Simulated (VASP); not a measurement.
# MgTe: relaxation of the cell

MgTe, F-43m (no. 216), 2 atoms in the cell. HSE06; PAW potentials Te, Mg (PBE set).

What the run is for: cell; Relaxation passes: 1.

## Input

INCAR.step1:
```
SYSTEM = MgTe
ISMEAR = 0
SIGMA = 0.03
LWAVE = .True.
LCHARG = .False.
PREC = Accurate
LASPH = .True.
LREAL = .False.
ALGO = Normal
EDIFF = 1E-5
NELM = 120
GGA_COMPAT = .False.
ISIF = 2
ENCUT = 200
EFERMI = MIDGAP
GGA = PE
EDIFFG = -0.02
```

INCAR.step2, as INCAR.step1 but for:
```
- EDIFF = 1E-5
- ISIF = 2
+ LHFCALC = .True.
+ HFSCREEN = 0.2
+ NSW = 80
+ EDIFF = 1E-7
+ IBRION = 2
+ ISIF = 3
+ NELMIN = 4
+ PRECFOCK = Fast
```

INCAR.step3, as INCAR.step2 but for:
```
- LWAVE = .True.
- NSW = 80
- IBRION = 2
- ISIF = 3
- EDIFFG = -0.02
- NELMIN = 4
+ LWAVE = .False.
+ ISIF = 2
```

KPOINTS:
```
Automatic mesh
0
Gamma
  6 6 6
  0 0 0
```

POSCAR.step1:
```
MgTe
1.0
    0.0000000000      3.2953874429      3.2953874429
    3.2953874429      0.0000000000      3.2953874429
    3.2953874429      3.2953874429      0.0000000000
Te Mg
1 1
Direct
    0.2500000000      0.2500000000      0.2500000000
    0.0000000000      0.0000000000      0.0000000000
```

Commands (each step's output is kept before the next begins):
```
cat potpaw_PBE.64/Te/POTCAR potpaw_PBE.64/Mg/POTCAR > POTCAR
cp INCAR.step1 INCAR
cp POSCAR.step1 POSCAR
mpirun -np 1 vasp_std > vasp.out
cp INCAR.step2 INCAR
mpirun -np 1 vasp_std > vasp.out
cp CONTCAR POSCAR
cp INCAR.step3 INCAR
mpirun -np 1 vasp_std > vasp.out
```

## Result

- Volume (A^3): 67.162
- Pressure left (GPa): 0.01
- Ionic steps: 3
- SCF steps in all: 50

Ionic steps:

| Step | Energy (eV) | Volume (A^3/atom) | Pressure (GPa) | SCF steps |
|---|---|---|---|---|
| 1 | -7.54285 | 35.7865 | -2.09 | 15 |
| 2 | -7.57302 | 33.4175 | 0.19 | 12 |
| 3 | -7.57322 | 33.5811 | 0.01 | 9 |

VASP 6.6.1 took 348 s on 1 core (Intel Xeon Platinum 8488C (Sapphire Rapids)), a shared host.
